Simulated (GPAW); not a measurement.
The system is CuO.

```
CELL_PARAMETERS angstrom
1.99097 -2.15355 0.00000
1.99097 2.15355 0.00000
0.00000 0.00000 5.15593
ATOMIC_POSITIONS crystal
Cu 0.50000 0.00000 0.00000
Cu 0.00000 0.50000 0.50000
O 0.50000 0.50000 0.25000
O 0.50000 0.50000 0.75000
```

Measurements of this composition are mostly on another form, of space group No. 15.

Base run:

```yaml
Program: GPAW 26.7.0
Functional: LDA
Potentials_or_basis: the program's PAW data sets (release 1.2.1) made for this functional
Cutoff: 600 eV
Basis: pw
k_mesh: 7 × 7 × 4
Occupations: fermi-dirac, width 0.05 eV
Spin: no spin polarisation
```

Its results: pressure -14.6 GPa.

Q: The run is repeated on the same cell with these changes: cutoff from 600 eV to 800 eV; k mesh from 7 × 7 × 4 to 6 × 6 × 3. What comes out?

A: Pressure -10.9 GPa.

Caveats: some runs use coarse meshes; with this Cu data set, volumes or pressures lay over 1.5 % or 2 GPa off other programs in two to four cells of ten; the run has no spin polarisation; the cutoff is short for stress and forces, so pressures can be off by a GPa or more (some runs).

Not every run made on this cell is shown here.

Wall times with 4 atoms in the input: LDA single point, 91 s; LDA band structure, 2 min. They ran on one thread of Arm Neoverse V1. Each time covers all that its run computed. The hosts were shared, so the times are rough.
